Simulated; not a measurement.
## GdTiSi

**What was measured.** A cell as deposited of tetragonal GdTiSi (space group P4/nmm), temperature not stated, from the Crystallography Open Database (1999), has a, c = 4.046, 7.640 Å and 20.84 Å³/atom.

Method: PBE, scalar-relativistic; collinear spin; PAW, 420 eV, 8×8×4 k-mesh, Gaussian smearing of 0.05 eV; PAW files: the program's generated set soft_2.

```cif
data_structure
_symmetry_space_group_name_H-M 'P4/nmm:1'
_symmetry_Int_Tables_number 129
_cell_length_a 4.0534
_cell_length_b 4.0534
_cell_length_c 7.6446
_cell_angle_alpha 90.000
_cell_angle_beta 90.000
_cell_angle_gamma 90.000
_cell_volume 125.60
loop_
_atom_site_label
_atom_site_type_symbol
_atom_site_symmetry_multiplicity
_atom_site_Wyckoff_symbol
_atom_site_fract_x
_atom_site_fract_y
_atom_site_fract_z
_atom_site_occupancy
Gd1 Gd 2 c 0.50000 0.00000 0.65168 1
Ti1 Ti 2 a 0.00000 0.00000 0.00000 1
Si1 Si 2 c 0.50000 0.00000 0.23056 1
```

The chain of runs began from a cell as deposited in COD, expanded in volume.

Magnetic state: ferromagnetic, site spin moments Gd 7.15; Ti -0.36 μB.

The cell above was scaled in volume, and shape and atoms were relaxed at each volume within its symmetry. Energies are counted from the cell above.

Cell and atoms are those of this level's equilibrium.

```tsv
V (Å³/atom)	ΔE (meV/atom)	P from the stress (GPa)
19.783	18.20	5.34
20.097	9.34	3.73
20.515	2.23	1.77
20.934	0.00	0.00
21.353	2.08	-1.53
21.771	7.86	-2.89
22.399	22.66	-4.65
23.028	43.71	-6.07
```

Problem. Do the energies and the pressures agree? Compare −ΔE/ΔV between neighbouring points (1 meV/Å³ = 0.1602 GPa) with the mean of their pressures.

Solution. 
| interval (Å³/atom) | −ΔE/ΔV (GPa) | mean P (GPa) |
| --- | --- | --- |
| 19.78 to 20.10 | 4.5 | 4.5 |
| 20.10 to 20.52 | 2.7 | 2.8 |
| 20.52 to 20.93 | 0.9 | 0.9 |
| 20.93 to 21.35 | -0.8 | -0.8 |
| 21.35 to 21.77 | -2.2 | -2.2 |
| 21.77 to 22.40 | -3.8 | -3.8 |
| 22.40 to 23.03 | -5.4 | -5.4 |
They differ by 0.03 GPa at most.

Problem. What do the two routes give for V0, B0 and B0′?

Solution. A third-order Birch–Murnaghan fit of the energies: V0 = 20.94 Å³/atom, B0 = 82 GPa, B0′ = 5.3. A polynomial of P in ln V, with B = −dP/d ln V at P = 0: V0 = 20.94 Å³/atom, B0 = 82 GPa, B0′ = 4.9.

B0·V0 = 81.6 GPa × 20.94 Å³ = 10.67 eV/atom sets the scale: near the minimum ΔE ≈ ½ B0 V0 x², with x = V/V0 − 1, and a pressure of 0.8 GPa squeezes the volume by about 1 %. At the ends of the curve: x = −5.5 % predicts 16.2 meV/atom and the run gives 18.2; x = +10.0 % predicts 53.3 meV/atom and the run gives 43.7. The lopsidedness is anharmonic: atoms resist being pushed together more than being pulled apart.

**Against experiment.** PBE gives 4.053, 7.645 Å and 20.93 Å³/atom, +0.4 % in volume (+0.1 % in length) from the database's cell. Agreement this close is partly luck: the calculation is for a static lattice, the crystal has zero-point motion and thermal expansion, roughly 0.7 to 1.8 % in volume at 300 K (room temperature assumed) by Grüneisen's rule, γ·3k_BT/(B0·V0) with γ of 1 to 2.5.

Without a U the 4f levels of Gd lie too near the Fermi level, so their share of the states there, and what hangs on it, is overstated. These numbers lack spin–orbit coupling. The run wasn't fully tested for a lower electronic state. Site moments are of spin, integrated over atomic spheres. The run is a metal.

Cost: 8 of the runs behind this (inputs of 6 atoms) took 56 to 93 s of wall time each (median 81 s), on 4 threads of Intel Xeon Platinum 8375C (Ice Lake). Launch command: `dft run input.yaml --threads 4 --pin off --max-ram 8192MiB --backend cpu --events-out ev --progress --plain --runs-dir out`. The hosts were shared, and the program was a development build.
